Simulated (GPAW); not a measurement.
Here is a GPAW 26.7.0 calculation.

Contents of run.py:

```python
from ase.dft.bandgap import bandgap
from ase.io import read, write
from ase.units import GPa
from gpaw import GPAW, PW

atoms = read('LaSe.xyz')

calc = GPAW(mode=PW(800),
            xc='PBE',
            kpts={'size': (8, 8, 8), 'gamma': True},
            occupations={'name': 'methfessel-paxton', 'order': 0, 'width': 0.017},
            nbands=21,
            convergence={'density': 1e-05, 'energy': 1e-05},
            maxiter=150,
            txt='gpaw.txt')
atoms.calc = calc
energy = atoms.get_potential_energy()
forces = atoms.get_forces()
stress = atoms.get_stress()
calc.write('gs.gpw')
write('result.traj', atoms)
print(f'Energy: {energy:.6f} eV')
print('Forces (eV/A):')
print(forces.round(4))
print('Stress (GPa):', (stress / GPa).round(3))
print('Fermi level:', round(calc.get_fermi_level(), 4), 'eV')
print(f'Gap: {bandgap(calc)[0]:.4f} eV, direct: {bandgap(calc, direct=True)[0]:.4f} eV')
```

The input LaSe.xyz:

```xyz
2
Lattice="0.0000000000 3.0300000000 3.0300000000 3.0300000000 0.0000000000 3.0300000000 3.0300000000 3.0300000000 0.0000000000" Properties=species:S:1:pos:R:3 pbc="T T T"
La     0.0000000000      0.0000000000      0.0000000000
Se     3.0300000000      3.0300000000      3.0300000000
```

Potentials or basis: GPAW PAW data sets (gpaw-data 1.2.1), pw.

The run is started by

```sh
$ OMP_NUM_THREADS=1 python run.py
```

(1) Predict the pressure.

(2) What does it give for the band gap on the k mesh?

Results:

(1) 1.7 GPa.

(2) none (metal or under the smearing width).

Caveat: one-centre terms of the f shell are cut off.

The PBE single point behind this (2 atoms in its input) took 35 s of wall time on one thread of Arm Neoverse V1. The host was shared with other jobs.
